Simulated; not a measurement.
# Al2ZnSe4: the cell at several levels of theory

One table from this session's results is given with a row withheld; the runs are named, their logs left out.

Code: an electronic-structure code. PAW datasets, plane waves, zero pressure. Calculated at 0 K for a non-magnetic cell.

## The structure to begin with

Space group I-4 (No. 82), tetragonal; conventional cell a = 5.566 Å, c = 10.913 Å, 24.15 Å³ an atom. Around Al lie 4 Se at 2.40 Å; around Zn lie 4 Se at 2.47 Å; around Se lie 2 Al at 2.40 Å and 1 Zn at 2.47 Å.

As a file:

```cif
data_structure
_symmetry_space_group_name_H-M 'P 1'
_symmetry_Int_Tables_number 1
_cell_length_a 6.7279
_cell_length_b 6.7279
_cell_length_c 6.7279
_cell_angle_alpha 131.133
_cell_angle_beta 131.133
_cell_angle_gamma 71.603
_cell_volume 169.04
loop_
_atom_site_label
_atom_site_type_symbol
_atom_site_fract_x
_atom_site_fract_y
_atom_site_fract_z
_atom_site_occupancy
Al1 Al 0.25000 0.75000 0.50000 1
Al2 Al 0.50000 0.50000 0.00000 1
Zn1 Zn 0.00000 0.00000 0.00000 1
Se1 Se 0.39318 0.88219 0.01274 1
Se2 Se 0.11781 0.13055 0.51099 1
Se3 Se 0.61956 0.60682 0.48901 1
Se4 Se 0.86945 0.38044 0.98726 1
```

Set-up of the first run:

File input.yaml:

```yaml
crystal:
  lattice:
    - [-2.7829416199, 2.7829416199, 5.4566919727]
    - [2.7829416199, -2.7829416199, 5.4566919727]
    - [2.7829416199, 2.7829416199, -5.4566919727]
  atoms:
    - { symbol: Al, position: [0.25, 0.75, 0.5] }
    - { symbol: Al, position: [0.5, 0.5, 0.0] }
    - { symbol: Zn, position: [0.0, 0.0, 0.0] }
    - { symbol: Se, position: [0.3931812, 0.88219095, 0.01273865] }
    - { symbol: Se, position: [0.11780905, 0.1305477, 0.51099025] }
    - { symbol: Se, position: [0.61955745, 0.6068188, 0.48900975] }
    - { symbol: Se, position: [0.8694523, 0.38044255, 0.98726135] }
kpoints:
  mp_grid: { grid: [6, 6, 6] }
hamiltonian:
  xc: pbe
scf:
  occupations: { method: fermi_dirac, width: 0.02 }
relax:
  f_tol: 0.005
  cell: {}
```

Run with:

```sh
> dft run input.yaml --threads 2 --pin off --max-ram 29491MiB --backend cpu --events-out ev --progress --plain --runs-dir out
```

Steps of the session up to this table: Relaxation with PBE; Relaxation with r2SCAN; PBEsol: cell and atoms; Relaxing with LDA.

One of the session's tables, all rows but one given; the rest of the session is left out.

```
 level  a (Å)   c (Å)  volume (Å³/atom)
   PBE      ?       ?                 ?
r2SCAN  5.573  10.901            24.181
PBEsol  5.519  10.821            23.542
   LDA  5.449  10.730            22.760
```

Q: Estimate the row for PBE from the others.

The run gave: a (Å): 5.626; c (Å): 10.985; volume (Å³/atom): 24.835. In the column «a (Å)» it is the highest.

The first relaxation changed the volume by +2.8 % from the start. The volume runs from LDA (least) to PBE (most), a spread of 9.1 %, or 3.0 % in length if all axes shared it alike.

Wall times with 7 atoms in the input: LDA relaxation, 58 s; PBE relaxation, 60 s; PBEsol relaxation, 70 s; r2SCAN relaxation, 2.3 min. They ran on 2 threads of AMD EPYC 7R13 (Zen 3). The times give a sense of scale, and aren't a controlled comparison. The hosts were shared, so the times are rough. The program was a development build.
